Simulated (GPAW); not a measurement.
Set up this calculation in GPAW 26.7.0, as an ASE script.

| Quantity | Value |
| --- | --- |
| Task | relaxation of cell and atoms |
| Functional | PBEsol |
| Dispersion | D3(BJ)+ATM |
| Potentials or basis | PAW data sets generated in the run's folder for this functional |
| Cutoff | 800 eV |
| Basis | pw |
| k mesh | 10 × 10 × 10 |
| Occupations | fermi-dirac, width 0.05 eV |
| Spin | no spin polarisation |
| Maxiter | 150 |
| Optimizer | BFGS |
| Fmax | 0.02 eV/Å |
| Max steps | 60 |
| Convergence | density=1e-05 forces=0.0001 |

HfC:

```
CELL_PARAMETERS angstrom
0.00000 2.32500 2.32500
2.32500 0.00000 2.32500
2.32500 2.32500 0.00000
ATOMIC_POSITIONS crystal
Hf 0.50000 0.50000 0.50000
C 0.00000 0.00000 0.00000
```

One way to write it, as run:

run.py

```python
from ase import Atoms
from ase.calculators.mixing import SumCalculator
from ase.filters import FrechetCellFilter
from ase.io import write
from ase.optimize import BFGS
from dftd3.ase import DFTD3
from gpaw import GPAW, PW, setup_paths

setup_paths.insert(0, '.')

atoms = Atoms(['Hf', 'C'],
              cell=[[0.0, 2.325, 2.325],
                    [2.325, 0.0, 2.325],
                    [2.325, 2.325, 0.0]],
              scaled_positions=[[0.5, 0.5, 0.5],
                                [0.0, 0.0, 0.0]],
              pbc=True)

calc = GPAW(mode=PW(800),
            xc='PBEsol',
            kpts={'size': (10, 10, 10), 'gamma': True},
            occupations={'name': 'fermi-dirac', 'width': 0.05},
            nbands=18,
            convergence={'density': 1e-05, 'forces': 0.0001},
            maxiter=150,
            txt='gpaw.txt')
atoms.calc = SumCalculator([calc, DFTD3(damping='d3bj', params_tweaks=dict(method='pbesol', atm=True))])
opt = BFGS(FrechetCellFilter(atoms), trajectory='relax.traj', logfile='-')
done = opt.run(fmax=0.02, steps=60)
calc.write('gs.gpw')
write('result.traj', atoms)
print('Converged:', done)
print('Cell:', atoms.cell.cellpar().round(4))
print('Volume:', round(atoms.get_volume(), 4))
print(atoms.get_scaled_positions().round(5))
```

Potentials or basis: PAW data sets generated in the run's folder for this functional, pw.

The run is started by

```console
$ gpaw-setup -f PBEsol C Hf
$ OMP_NUM_THREADS=1 python run.py
```

It gave:

The relaxed volume is 12.09 Å³/atom and the relaxed cell is a = 3.246 Å, b = 3.246 Å, c = 3.246 Å, α = 60.00°, β = 60.00°, γ = 60.00°. The space group after relaxing (to 0.05 Å) is Fm-3m (No. 225). The energy gained by relaxing is 13.4 meV/atom. The ionic steps are 3 and the pressure after relaxing is 0.2 GPa. The band gap on the k mesh is none (metal or under the smearing width). The dispersion energy per atom is -0.347 eV.

Caveat: the real-space grid changes only in steps as the cell moves; pairwise dispersion overbinds metals, which lowers pressure and volume.

Run time: 86 s on 1 thread of Intel(R) Xeon(R) Platinum 8375C CPU @ 2.90GHz (Ice Lake), on a shared host, peak memory 0.23 GiB.
